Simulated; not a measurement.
Level of theory: DFT PBE, scalar-relativistic, plane waves, PAW. All cells share a 420 eV cutoff and Γ-centred k meshes spaced at most about 0.3 Å⁻¹ (about 0.25 or finer for metals, 2π included). No spin polarisation.

Temperature and zero-point effects are left out.

Question: Order these relaxed structures of LuH₃ by energy, lowest first, with the energy over the lowest of them.
1.

Space group Pm-3m (No. 221). a = 3.220 Å, b = 3.220 Å, c = 3.220 Å, α = 90.00°, β = 90.00°, γ = 90.00°
| atom | site | symmetry | x | y | z |
| --- | --- | --- | --- | --- | --- |
| Lu | 1a | m-3m | 0.0000 | 0.0000 | 0.0000 |
| H | 3c | 4/mm.m | 0.0000 | 0.5000 | 0.5000 |

2.

Space group P-3c1 (No. 165). a = 6.127 Å, b = 6.127 Å, c = 6.407 Å, α = 90.00°, β = 90.00°, γ = 120.00°
```csv
atom,site,symmetry,x,y,z
Lu,6f,.2.,0.6626,0.0000,0.2500
H,12g,1,0.3209,0.9680,0.4095
H,2a,32.,0.0000,0.0000,0.2500
H,4d,3..,0.6667,0.3333,0.3135
```

3.

Space group Pm-3m (No. 221). a = 4.123 Å, b = 4.123 Å, c = 4.123 Å, α = 90.00°, β = 90.00°, γ = 90.00°
```
atom  site  symmetry       x       y       z
  Lu    1a      m-3m  0.0000  0.0000  0.0000
   H    3d    4/mm.m  0.5000  0.0000  0.0000
```

Answer: 2 (0 meV/atom), 1 (214 meV/atom), 3 (367 meV/atom). Forms: cell 2 P-3c1; cell 1 Cu3Au (L1_2) type, Pm-3m; cell 3 ReO3 type, Pm-3m. Counting H atoms around Lu (those within 1.25 times the shortest such distance or 1.15 times the sum of covalent radii): cell 2 has Lu 11; cell 1 has Lu 12; cell 3 has Lu 6. Origin: cell 1 and cell 3, invented; cell 2, reached from a Materials Project cell.

With hydrogen, zero-point motion can shift such differences by 10 meV/atom or more. Cells relaxed within their symmetry can be saddle points. Some structure types and database cells were kept out of the candidates from the start, so a known form may be missing.
